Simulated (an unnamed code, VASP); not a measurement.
## Two plane-wave programs on AlGaN2

```
CELL_PARAMETERS angstrom
3.14528 0.00000 0.00000
-1.57264 2.72389 0.00000
0.00000 0.00000 5.09689
ATOMIC_POSITIONS crystal
Al 0.00000 0.00000 0.99926
Ga 0.66667 0.33333 0.49717
N 0.66667 0.33333 0.11180
N 0.00000 0.00000 0.62816
```

Alike in both runs: task relaxation of cell and atoms; functional PBE; k mesh 6 × 6 × 4; occupations gaussian, width 0.1 eV; no spin polarisation.

|  | VASP | unnamed code |
| --- | --- | --- |
| version | VASP 6.6.1 | unnamed code |
| potentials or method | VASP PAW PBE potentials, release 64 (Al, Ga_d, N) | scalar-relativistic, plane waves, PAW |
| plane-wave cutoff (eV) | 600 | 420 |
| valence electrons in the cell | 26 | 26 |

|  | VASP | unnamed code | unnamed code less VASP |
| --- | --- | --- | --- |
| gap on the k mesh at the Fermi level, each at its own relaxed structure (eV) | 2.70 | 2.70 | -0.004 |
| relaxed volume (Å³/atom) | 11.19 | 11.19 | -0.001 |
| relaxed cell length with the largest relative difference (Å) | 5.140 | 5.140 | -0.0002 |
| energy change over the relaxation (meV/atom) | -4 | -4 | -0.4 |

The unnamed code warned: «structure_snapped_to_symmetry».

A hybrid or GW would open this gap; PBE tends to underestimate it.

How long it took:

- unnamed code: 16 s of wall time on 1 thread of an Arm Neoverse N1, started by `dft run input.yaml --threads 1 --pin off --max-ram 2048MiB --backend cpu --events-out ev --progress --plain --runs-dir out`.

Each time is that of a single run on a shared host, so it is rough. The unnamed code's time covers its whole relaxation, of 4 steps. The unnamed code was a development build. These times show the scale of the cost.
